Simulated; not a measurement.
The system is TaRu.

```
CELL_PARAMETERS angstrom
3.05300 0.00000 0.00000
0.00000 3.05300 0.00000
0.00000 0.00000 3.38900
ATOMIC_POSITIONS crystal
Ta 0.50000 0.50000 0.50000
Ru 0.00000 0.00000 0.00000
```

Base run:

- Program: an electronic-structure code
- Functional: PBEsol
- Potentials or basis: all-electron LAPW, inner shells corrected to Dirac's equation
- Cutoff: 274 eV
- Density cutoff: 1098 eV
- Basis error allowed: 0.001 eV/atom
- k mesh: 9 × 9 × 8
- Occupations: fermi-dirac, width 0.05 eV
- Spin: no spin polarisation

Its results: pressure -4.9 GPa.

Problem. After a change of settings the same cell gave: pressure 4.8 GPa. Which change was it?
A. potentials or basis from all-electron LAPW, inner shells corrected to Dirac's equation to all-electron PAW datasets made for the crystal
B. potentials or basis from all-electron LAPW, inner shells corrected to Dirac's equation to all-electron LAPW, scalar-relativistic; k mesh from 9 × 9 × 8 to 7 × 7 × 6
C. functional from PBEsol to LDA; potentials or basis from all-electron LAPW, inner shells corrected to Dirac's equation to all-electron LAPW, scalar-relativistic
D. potentials or basis from all-electron LAPW, inner shells corrected to Dirac's equation to all-electron LAPW, non-relativistic

Solution. D.

Caveats: relativity is left out, which matters for the heavier elements (some runs).

Not every run made on this cell is shown here.

Wall times with 2 atoms in the input: LDA band structure, 49 s; PBEsol band structure (5 runs), 43 to 63 s each. They ran on one thread of AMD EPYC (Zen 3) or Arm Neoverse V1. Launch command: `dft run input.yaml --threads 1 --pin off --max-ram 3072MiB --backend cpu --events-out ev --progress --plain --runs-dir out`. Each time covers all that its run computed. The hosts were shared, and the program was a development build.
